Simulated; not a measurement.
InTe:

```
Te In
1.0
     0.00000    3.08000    3.08000
     3.08000    0.00000    3.08000
     3.08000    3.08000    0.00000
Te In
1 1
Direct
  0.50000 0.50000 0.50000
  0.00000 0.00000 0.00000
```

Base run:

```yaml
Program: an electronic-structure code
Functional: r2SCAN
Potentials_or_basis: built-in PAW
Cutoff: "500 eV (not typed: the program's choice for these potentials)"
k_mesh: 6 × 6 × 6
Occupations: fermi-dirac, width 0.05 eV
Spin: spin-orbit coupling, no magnetisation
```

Its results: band gap on the k mesh none (metal or under the smearing width); pressure 1.8 GPa.

Task: The run is repeated on the same cell with these changes: functional from r2SCAN to PBEsol; cutoff from 500 eV (not typed: the program's choice for these potentials) to 420 eV (not typed: the program's choice for these potentials). What comes out?

Result: Band gap on the k mesh none (metal or under the smearing width); pressure 0.1 GPa.

Caveats: the PAW data sets come from PBE, with cores solved anew for the run's functional, which leaves a small shift of forces and pressure.

Wall time of the runs with 2 atoms in the input: PBEsol band structure with spin-orbit coupling, 14 s; r2SCAN band structure with spin-orbit coupling, 24 s. They ran on 2 threads of Intel Xeon 6975P-C (Granite Rapids). Each time covers all that its run computed. The hosts were shared, so the times are rough. The program was a development build.
